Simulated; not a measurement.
Sensitivity of the gradients in YPO4 to the input

Cell: a structure deposited in the COD.

```cif
data_YPO4
_symmetry_space_group_name_H-M 'I4_1/amd:1'
_symmetry_Int_Tables_number 141
_cell_length_a 6.8817
_cell_length_b 6.8817
_cell_length_c 6.0177
_cell_angle_alpha 90.000
_cell_angle_beta 90.000
_cell_angle_gamma 90.000
loop_
_atom_site_label
_atom_site_type_symbol
_atom_site_symmetry_multiplicity
_atom_site_Wyckoff_symbol
_atom_site_fract_x
_atom_site_fract_y
_atom_site_fract_z
Y Y 4 a 0.0000 0.5000 0.2500
P P 4 b 0.0000 0.0000 0.5000
O O 16 h 0.0000 0.1751 0.3397
```

One atom of each set is listed; the run and its k-mesh use a cell of 12 atoms with edges of 5.72, 5.72, 5.72 Å.

Reference run. All values are calculated (DFT, PBE, plane waves and PAW, scalar-relativistic, 420 eV cutoff, Γ-centred 5×5×5 k-points, Fermi–Dirac smearing 0.02 eV), not measured.

Task: The input is changed as follows: `accuracy`: not typed → high; `basis.ecutwfc`: not typed → 200 eV. What happens to V_zz (10²¹ V/m²) and η?

Result: 

```json
{"site": "Y", "V_zz reference": "-2.74", "η reference": "0.00", "V_zz changed": "-2.52", "η changed": "0.00"}
{"site": "P", "V_zz reference": "-0.75", "η reference": "0.00", "V_zz changed": "-0.91", "η changed": "0.00"}
{"site": "O", "V_zz reference": "8.90", "η reference": "0.17", "V_zz changed": "7.18", "η changed": "0.09"}
```

The largest change of V_zz is on O, from 8.90 to 7.18. In per cent, |V_zz| changes by -8 on Y, +22 on P, -19 on O (all sites that start above 0.5). At these positions the changed run has forces up to 0.6 eV/Å, so its atoms aren't at their own equilibrium. SCF iterations: 6 and 10. New warnings: cutoff below recommended. In the changed run the cutoff of 200 eV lies below the one recommended for these PAW files, so its values aren't converged ones.

On the reference run: At this cell the PBE pressure is 6 GPa, so with PBE the cell would grow if it were relaxed. The largest force is 0.3 eV/Å, so the atoms aren't at the calculated equilibrium and relaxing them would move these values. Without spin–orbit coupling (the program notes it for Y) the gradients can shift by some per cent, and by up to a factor of two, as the program warns.

Cost: of two timed runs behind this (inputs of 12 atoms), the shorter took 6.5 s of wall time and the longer 13 s, on one thread of Arm Neoverse V2. Launch command: `dft run input.yaml --threads 1 --pin off --max-ram 2560MiB --backend cpu --events-out ev --progress --plain --runs-dir out`. The hosts were shared with other jobs. The program was a development build.
